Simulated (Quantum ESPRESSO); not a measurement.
Write the native input for Quantum ESPRESSO 7.5 that does the following.

```yaml
Task: single point
Functional: PBEsol
Potentials_or_basis: SSSP 1.3 efficiency PBE
Cutoff: 816 eV
Density_cutoff: 5987 eV
k_mesh: 7 × 7 × 4
Occupations: fermi-dirac, width 0.05 eV
Spin: no spin polarisation
Hubbard_terms: Ag d U = 5 eV
Hubbard_projectors: atomic
Mixing_beta: 0.3
Most_SCF_iterations: 120
SCF_threshold: 8e-10 Ry
```

Crystal: AgI (Iodargyrite).

```xyz
4
Lattice="4.5900 0.0000 0.0000 -2.2950 3.9751 0.0000 0.0000 0.0000 7.5200" Properties=species:S:1:pos:R:3 pbc="T T T"
I     0.0000    2.6500    3.7600
I     2.2950    1.3250    0.0000
Ag    0.0000    2.6500    0.9776
Ag    2.2950    1.3250    4.7376
```

One way to write it, as run:

pw.in

```
&CONTROL
  calculation = 'scf'
  prefix = 'pwscf'
  outdir = './tmp'
  pseudo_dir = './pseudo'
  tprnfor = .true.
  tstress = .true.
  disk_io = 'low'
/
&SYSTEM
  ibrav = 0
  celldm(1) = 8
  nat = 4
  ntyp = 2
  ecutwfc = 60
  ecutrho = 440
  nbnd = 39
  input_dft = 'pbesol'
  occupations = 'smearing'
  smearing = 'fd'
  degauss = 0.00367493
/
&ELECTRONS
  conv_thr = 8d-10
  electron_maxstep = 120
  mixing_beta = 0.3
/
ATOMIC_SPECIES
I    126.9045 I.pbe-n-kjpaw_psl.0.2.UPF
Ag   107.8682 Ag_ONCV_PBE-1.0.oncvpsp.upf
CELL_PARAMETERS alat
  1.0842303640040   0.0000000000000   0.0000000000000
 -0.5421151820020   0.9389710387889   0.0000000000000
  0.0000000000000   0.0000000000000   1.7763425571482
ATOMIC_POSITIONS crystal
I      0.3333333333    0.6666666667    0.5000000000
I      0.6666666667    0.3333333333    0.0000000000
Ag     0.3333333333    0.6666666667    0.1300000000
Ag     0.6666666667    0.3333333333    0.6300000000
K_POINTS automatic
7 7 4 0 0 0
HUBBARD {atomic}
U Ag-4d 5.0
```

pp_density.in

```
&INPUTPP
  prefix = 'pwscf'
  outdir = './tmp'
  filplot = 'density.dat'
  plot_num = 0
/
&PLOT
  nfile = 1
  filepp(1) = 'density.dat'
  iflag = 3
  output_format = 6
  fileout = 'density.cube'
/
```

pp_potential.in

```
&INPUTPP
  prefix = 'pwscf'
  outdir = './tmp'
  filplot = 'potential.dat'
  plot_num = 11
/
&PLOT
  nfile = 1
  filepp(1) = 'potential.dat'
  iflag = 3
  output_format = 6
  fileout = 'potential.cube'
/
```

Potentials or basis: SSSP 1.3 efficiency PBE.

The run is started by

```bash
$ OMP_NUM_THREADS=1 mpirun -n 2 pw.x -nk 2 -in pw.in > pw.out
$ OMP_NUM_THREADS=1 mpirun -n 1 pp.x -in pp_density.in > pp_density.out
$ OMP_NUM_THREADS=1 mpirun -n 1 pp.x -in pp_potential.in > pp_potential.out
```

Results of the run:

- Pressure: 0.1 GPa
- Largest force: 0.091 eV/Å
- Band gap on the k mesh: 1.63 eV, direct

Caveat: the potentials were made for another functional, which shifts forces and pressure; spin-orbit coupling is left out, which moves the levels of the heavy elements.

Wall time 3.5 min on 2 MPI ranks on Intel(R) Xeon(R) Processor @ 2.50GHz (Skylake/Cascade Lake) (shared host), peak memory 0.52 GiB a rank.
